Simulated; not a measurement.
**LaB2C2 (P4_2/mmc): a single-point run**

Wanted: a converged single-point run for LaB2C2 (P4_2/mmc), and a check of what comes out. The structure is shown as the input types it.

Method: DFT PBE, scalar-relativistic, plane waves, PAW.

1 further run of the same task is left out (it didn't finish).

**1. Starting point**

It takes space group P4_2/mmc (No. 131, tetragonal). The conventional cell has a = 3.832 Å, b = 3.832 Å, c = 8.003 Å, α = 90.00°, β = 90.00°, γ = 90.00°. La (site symmetry -4m2) has 8 C at 2.86 Å and 8 B at 2.89 Å as nearest neighbours. B (site symmetry m2m) has 2 C at 1.62 Å and 1 B at 1.67 Å as nearest neighbours. C (site symmetry m2m) is surrounded by 1 C at 1.43 Å and 2 B at 1.62 Å.

As a file:

```cif
data_structure
_symmetry_space_group_name_H-M 'P4_2/mmc'
_symmetry_Int_Tables_number 131
_cell_length_a 3.8321
_cell_length_b 3.8321
_cell_length_c 8.0035
_cell_angle_alpha 90.000
_cell_angle_beta 90.000
_cell_angle_gamma 90.000
_cell_volume 117.53
loop_
_atom_site_label
_atom_site_type_symbol
_atom_site_symmetry_multiplicity
_atom_site_Wyckoff_symbol
_atom_site_fract_x
_atom_site_fract_y
_atom_site_fract_z
_atom_site_occupancy
La1 La 2 e 0.00000 0.00000 0.75000 1
B1 B 4 k 0.50000 0.21747 0.00000 1
C1 C 4 m 0.18595 0.50000 0.00000 1
```

**2. Input and run**

input.yaml reads:

```yaml
crystal:
  lattice:
    - [3.8320801623, 0.0, 0.0]
    - [0.0, 3.8320801623, 0.0]
    - [0.0, 0.0, 8.0034707603]
  atoms:
    - { symbol: La, position: [0.0, 0.0, 0.75] }
    - { symbol: La, position: [0.0, 0.0, 0.25] }
    - { symbol: B, position: [0.5, 0.2174650595, 0.0] }
    - { symbol: B, position: [0.2174650595, 0.5, 0.5] }
    - { symbol: B, position: [0.5, 0.7825349405, 0.0] }
    - { symbol: B, position: [0.7825349405, 0.5, 0.5] }
    - { symbol: C, position: [0.1859527127, 0.5, 0.0] }
    - { symbol: C, position: [0.5, 0.8140472873, 0.5] }
    - { symbol: C, position: [0.8140472873, 0.5, 0.0] }
    - { symbol: C, position: [0.5, 0.1859527127, 0.5] }
basis:
  ecutwfc: 30
  ecutrho_ratio: 4
kpoints:
  mp_grid: { grid: [6, 6, 4] }
hamiltonian:
  xc: pbe
scf:
  occupations: { method: gaussian, width: 0.05 }
  max_iter: 50
output:
  forces: true
  stress: true
```

Launch:

```sh
$ dft run input.yaml --threads 4 --pin off --max-ram 8192MiB --backend cpu --events-out ev --progress --plain --runs-dir out
```

**Question.** How will this run end, and is anything wrong with its input?

This run ends as converged, with warnings (cutoff below recommended). It gives a pressure of -303 GPa and a largest force of 20.2 eV/Å, which is large.

Look at the input: basis.ecutwfc is 30. The basis cutoff is far too low: the plane waves can't represent the orbitals near the cores. The potentials' recommended cutoff is 420 eV.

The test: set basis.ecutwfc to 420.

Time and hardware: one of the runs behind this, the PBE single point (10 atoms in its input), took 24 s (wall time) on 4 threads of AMD EPYC (Zen 3), with a peak memory of 0.69 GiB. The host was shared, so the time is rough. The program was a development build.
